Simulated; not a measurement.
Theory: DFT PBE, scalar-relativistic, plane waves, PAW. All cells share a 420 eV cutoff and Γ-centred k meshes spaced at most about 0.3 Å⁻¹ (about 0.25 or finer for metals, 2π included). Spin is collinear.

Each guess is relaxed in cell and atoms at zero pressure, on a coarse mesh first where it starts far from rest and then on a converged one. The steps can't lower the symmetry of the start, but it can rise. Energies are static (0 K, no zero-point motion).

Two unrelaxed guesses for Co4Ge:

A. (collinear spin from parallel moments)

```xyz
5
Lattice="4.1166 0.0000 0.0000 0.0000 4.1166 0.0000 0.0000 0.0000 4.1166" Properties=species:S:1:pos:R:3 pbc="T T T"
Co    2.0583    0.0000    0.0000
Co    0.0000    2.0583    0.0000
Co    0.0000    0.0000    2.0583
Co    2.0583    2.0583    2.0583
Ge    0.0000    0.0000    0.0000
```

B. (collinear spin from parallel moments)

```xyz
5
Lattice="0.0000 3.3050 3.3050 3.3050 0.0000 3.3050 3.3050 3.3050 0.0000" Properties=species:S:1:pos:R:3 pbc="T T T"
Co    4.0559    4.0559    4.0559
Co    2.5540    2.5540    4.0559
Co    2.5540    4.0559    2.5540
Co    4.0559    2.5540    2.5540
Ge    0.0000    0.0000    0.0000
```

**Question.** Where do they end, and which end is lower?

**Answer.** B ends lower, by 0.65 eV/atom. A: Pm-3m at 14.0 Å³/atom → Pm-3m at 15.5 Å³/atom; B: F-43m at 14.4 Å³/atom → F-43m at 14.4 Å³/atom. Counting Co atoms around Ge (those within 1.25 times the shortest such distance or 1.15 times the sum of covalent radii), the end of A has Ge 6 and the end of B has Ge 12. End of A. Conventional cell: a = 4.267 Å. Around Ge lie 6 Co at 2.13 Å; Co on a site of symmetry 4/mmm has 2 Ge at 2.13 Å and 12 Co at 3.02 Å; Co on a site of symmetry m-3m is surrounded by 12 Co at 3.02 Å. End of B. Conventional cell: a = 6.611 Å. Ge is surrounded by 12 Co at 2.74 Å; Co has 6 Co at 2.34 Å and 3 Ge at 2.74 Å.

Ends held by symmetry can be saddle points. Neither end is the lowest form computed: that has Ge and Co ordered on fcc sites, space group R-3m (No. 166), is reached from a Materials Project cell and lies 0.34 eV/atom below the better end. Even the lowest of the cells shown lies +0.48 eV/atom against the elements. Another magnetic order may lie lower. Some candidate types were left out of the draw beforehand, so a known form may be missing.
